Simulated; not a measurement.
**Ge: estimating a missing relative**

These are results of DFT PBE, scalar-relativistic, plane waves, PAW, not measurements. Run with 420 eV cutoff, 12×12×6 k-mesh, Gaussian smearing of 0.10 eV, no spin polarisation.

Starting point, cell and atoms relaxed:

Space group P6_3/mmc (No. 194). a = 4.058 Å, b = 4.058 Å, c = 6.693 Å, α = 90.00°, β = 90.00°, γ = 120.00°
```csv
atom,site,symmetry,x,y,z
Ge,4f,3m.,0.6667,0.3333,0.0628
```

The Ge site (4 of 4 atoms in the primitive cell) was filled with other elements, and cell and atoms were relaxed; all kept the space group, which the relaxation cannot lower (axis ratios that it leaves free still change). L is the cube root of the primitive cell's volume, r the tabulated covalent radius (Cordero; sp³ for C, low spin for Mn, Fe and Co). The settings named are the parent's; mesh and smearing follow each cell.

Spin-orbit coupling is left out, which matters for the bands and energies of heavy elements.

```tsv
element	r (Å)	V (Å³/atom)	L (Å)	gap (eV)	ΔH_f (eV/atom)
Si	1.11	20.45	4.341	0.45	0.010
Ge	1.20	23.86	4.570	metal	0.015
Pb	1.46	43.98	5.603	metal	0.301
```

Energies of formation count from the elements' standard states in the same functional (gases as molecules, bromine and mercury as crystals, carbon as graphite, phosphorus as black phosphorus), at zero temperature and without zero-point motion.

Gaps are Kohn–Sham gaps over the whole zone.

Problem. Estimate the volume per atom with Sn (r = 1.39 Å) from a straight line of L against r. How good is the estimate?

Solution. Least squares gives L = 0.202 + 3.689 r (Å), with an rms miss of 0.043 Å, so L = 5.330 Å and V = L³/4 = 37.85 Å³/atom. The calculation gives 36.78 Å³/atom: the estimate is off by +2.9 % (0.050 Å in L), more than the line's rms miss. One radius scale serves well here. Sn shares its group with Si, Ge, Pb, so it has as many valence electrons, though the shells beneath differ.

Problem. And its gap and formation energy?

Solution. Sn is a metal, with ΔH_f = 0.016 eV/atom, within the range of this series. A positive value puts it above the separated elements.

Timing: 11 of the runs behind this took 1.4 to 68 s of wall time each (median 11 s), on one thread of various AMD EPYC, Arm Neoverse and Intel Xeon processors (where recorded). Launch command of the longest: `dft run input.yaml --threads 1 --pin off --max-ram 2560MiB --backend cpu --events-out ev --progress --plain --runs-dir out`. Some hosts were shared with other jobs. The program was a development build.
